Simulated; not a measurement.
LuB2Ru3: frozen-core PAW against all-electron methods

```
CELL_PARAMETERS angstrom
5.43900 0.00000 0.00000
-2.71950 4.71031 0.00000
0.00000 0.00000 3.01600
ATOMIC_POSITIONS crystal
Lu 0.00000 0.00000 0.00000
B 0.33333 0.66667 0.00000
B 0.66667 0.33333 0.00000
Ru 0.50000 0.00000 0.50000
Ru 0.50000 0.50000 0.50000
Ru 0.00000 0.50000 0.50000
```

Atom numbers follow the list: Lu1, B2, B3, Ru4, Ru5, Ru6.

Conventional cell: a = 5.439 Å, b = 5.439 Å, c = 3.016 Å, α = 90.00°, β = 90.00°, γ = 120.00°. Lu (atom 1) has 2 Lu at 3.02 Å and 12 Ru at 3.11 Å and 6 B at 3.14 Å as nearest neighbours. Around B (atom 2) lie 6 Ru at 2.18 Å. Ru (atom 4) has 4 B at 2.18 Å as nearest neighbours.

The cell is COD entry 4331427, as deposited and not checked against the literature; nothing was relaxed.

Spin polarisation is left out, and whether a magnetic state lies lower isn't shown here.

No spin–orbit coupling, which matters for the heavy atoms here.

All numbers are computed: DFT, PBE, PAW with the program's default frozen-core files, scalar-relativistic; DFT, PBE, all-electron PAW with datasets made for the crystal, scalar-relativistic; DFT, PBE, all-electron LAPW, scalar-relativistic.

For PAW: a Γ-centred 7×7×10 k mesh, Fermi–Dirac smearing of 0.03 eV, cutoff 420 eV, no spin polarisation. The crystal-made all-electron datasets (AE datasets) take a cutoff of 360 eV at this cell. LAPW targets a basis error of 1 meV/atom. The runs share mesh, smearing and spin set-up. Plane-wave (PAW) pressures include the program's estimate of the Pulay term.

Stress and pressure are positive in compression.

No spin–orbit coupling: at heavy atoms the gradients can be off by tens of per cent for that reason.

In a metal, gradients converge slowly with the k mesh: the values move by tens of per cent from one mesh to another, at times in sign, so only the comparison on one mesh counts.

Levels count from the Fermi level.

```
                             quantity     PAW  AE datasets    LAPW
                       pressure (GPa)       ?         2.99    2.99
                      stress xx (GPa)       ?         3.37    3.37
                      stress zz (GPa)    2.27         2.23    2.23
       highest filled level at L (eV)  -0.209       -0.209  -0.209
         lowest empty level at L (eV)   0.013        0.012   0.012
       highest filled level at A (eV)  -0.061       -0.062  -0.062
         lowest empty level at A (eV)   0.053        0.052   0.052
field gradient Vzz at Lu1 (10²¹ V/m²)   15.98        16.29       –
field gradient Vzz at Ru4 (10²¹ V/m²)       ?        -6.83       –
```

(1) What belongs in the row "field gradient Vzz at Ru4 (10²¹ V/m²)", column "PAW"?

(2) Fill in "PAW" for the row "stress xx (GPa)".

(3) What belongs in the row "pressure (GPa)", column "PAW"?

Results:

(1) -6.27.

(2) 3.42.

(3) 3.04.

Time and hardware: 3 timed runs behind this (inputs of 6 atoms) needed 31 to 95 s of wall time each, on 2 threads (processor not recorded). The program was a development build.
